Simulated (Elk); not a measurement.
KI in Elk: the effect of functional

Crystal: KI.

```xyz
2
Lattice="0.0000 3.5328 3.5328 3.5328 0.0000 3.5328 3.5328 3.5328 0.0000" Properties=species:S:1:pos:R:3 pbc="T T T"
I     3.5328    3.5328    3.5328
K     0.0000    0.0000    0.0000
```

Alike in all runs:

```yaml
Program: Elk 11.2.3 (patched build)
Task: band structure
Potentials_or_basis: APW+lo
rgkmax: 8
k_mesh: 7 × 7 × 7
Occupations: fermi-dirac, width 0.05 eV
Spin: no spin polarisation
```

One run gave: gap on the mesh 3.83 eV. Which functional did it use?
A. TB-mBJ
B. PBEsol
C. LDA

B.

| functional | gap on the mesh (eV) |
| --- | --- |
| PBEsol | 3.83 |
| LDA | 3.61 |
| TB-mBJ | 5.84 |

Caveats: spin-orbit coupling is left out, which moves the levels of the heavy elements; this is a model potential without an energy functional, so only levels have meaning (some runs).

A k mesh can miss the band edges.

Not every run made on this cell is shown here.

Wall times with 2 atoms in the input: LDA band structure, 16 s; PBEsol band structure, 17 s; TB-mBJ band structure, 90 s. They ran on 4 threads of Arm Neoverse N1. Launch command: `OMP_NUM_THREADS=4 elk`. Each time covers all that its run computed. The hosts were shared with other jobs.
